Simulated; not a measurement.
## Structure relaxation of V3Sn

These are results of DFT PBE, scalar-relativistic, plane waves, PAW, not measurements. Cutoff 420 eV, Γ-centred k mesh, Gaussian smearing, no spin polarisation in the final step.

The start is a database structure of V3Sn, space group P6_3/mmc (No. 194).

```
CELL_PARAMETERS angstrom
5.69400 0.00000 0.00000
-2.84700 4.93115 0.00000
0.00000 0.00000 4.55500
ATOMIC_POSITIONS crystal
V 0.83300 0.66600 0.25000
V 0.16700 0.83300 0.75000
V 0.33400 0.16700 0.25000
V 0.16700 0.33400 0.75000
V 0.83300 0.16700 0.25000
V 0.66600 0.83300 0.75000
Sn 0.33333 0.66667 0.25000
Sn 0.66667 0.33333 0.75000
```

Steps on the 6×6×4 mesh (8 atoms). 5 of 5 steps are shown, and the free energy counts from the last. Trial steps that were taken back and renewals of the plane-wave basis can be among the rows.

```
step  ΔF (meV/atom) V (Å³/atom) P (GPa) largest force component (eV/Å)
   1          102.2        15.99    -5.43                           1.278
   2           36.6        14.68    10.61                           0.174
   3            1.6        15.86    -2.07                           0.078
   4           -0.2        15.67    -0.01                           0.030
   5            0.0        15.67    -0.01                           0.030
```

A final relaxation ran on a 12×12×8 mesh. The relaxed crystal, P6_3/mmc (No. 194):

```cif
data_structure
_symmetry_space_group_name_H-M 'P6_3/mmc'
_symmetry_Int_Tables_number 194
_cell_length_a 5.6503
_cell_length_b 5.6503
_cell_length_c 4.5246
_cell_angle_alpha 90.000
_cell_angle_beta 90.000
_cell_angle_gamma 120.000
_cell_volume 125.10
loop_
_atom_site_label
_atom_site_type_symbol
_atom_site_symmetry_multiplicity
_atom_site_Wyckoff_symbol
_atom_site_fract_x
_atom_site_fract_y
_atom_site_fract_z
_atom_site_occupancy
V1 V 6 h 0.85071 0.70142 0.25000 1
Sn1 Sn 2 c 0.33333 0.66667 0.25000 1
```

| Property | Result |
| --- | --- |
| Volume per atom | 15.64 Å³ |
| Density | 7.21 g/cm³ |
| Energy over the elements | -0.02 eV/atom |
| Gap on the 12×12×8 mesh | 0 eV (a metal) |

The zero of energy is the elements' standard structures at the same level; no fitted shifts are applied.

The final run used a 12×12×8 mesh on its 8-atom cell and 0.10 eV smearing. The k mesh leaves about 4 meV/atom of noise in metals.

A structure relaxed within its symmetry needn't be a true minimum.

Cost: 3 runs of about 6.6 core-minutes in all, on Arm Neoverse V2 (shared hosts).